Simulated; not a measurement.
HfPRu:

```
Hf Ru P
1.0
     6.39821    0.00000    0.00000
    -3.19910    5.54101    0.00000
     0.00000    0.00000    3.76749
Hf Ru P
3 3 3
Direct
  0.58351 0.00000 0.50000
  0.41649 0.41649 0.50000
  0.00000 0.58351 0.50000
  0.00000 0.24640 0.00000
  0.75360 0.75360 0.00000
  0.24640 0.00000 0.00000
  0.00000 0.00000 0.50000
  0.33333 0.66667 0.00000
  0.66667 0.33333 0.00000
```

The cell comes from a database or a generator and needn't be the stable form of this composition.

Base run:

```yaml
Program: an electronic-structure code
Functional: PBEsol
Potentials_or_basis: built-in PAW
Cutoff: "420 eV (not typed: the program's choice for these potentials)"
k_mesh: 5 × 5 × 7
Occupations: fermi-dirac, width 0.05 eV
Spin: no spin polarisation
Hubbard_terms: Hf d U = 6 eV, Ru d U = 6 eV
```

Its results: band gap on the k mesh none (metal or under the smearing width); pressure 4.3 GPa; largest force 0.709 eV/Å.

Q: The run is repeated on the same cell with these changes: hubbard terms from Hf d U = 6 eV, Ru d U = 6 eV to none; hubbard projectors from ortho-atomic (the default) to none. What comes out?

A: Band gap on the k mesh none (metal or under the smearing width); pressure -3.1 GPa; largest force 0.125 eV/Å.

Caveats: the PAW data sets come from PBE, with cores solved anew for the run's functional, which leaves a small shift of forces and pressure; the density of states is complete only up to the lowest level of the last band computed; U without spin polarisation on a metal has little footing (some runs); the U is typed as a test and isn't derived for this compound (some runs).

Cost: of two timed runs behind this (inputs of 9 atoms), the shorter took 32 s of wall time and the longer 36 s, on 4 threads of Arm Neoverse V2. Launch command: `dft run input.yaml --threads 4 --pin off --max-ram 11264MiB --backend cpu --events-out ev --progress --plain --runs-dir out`. The hosts were shared, so the times are rough. The program was a development build.
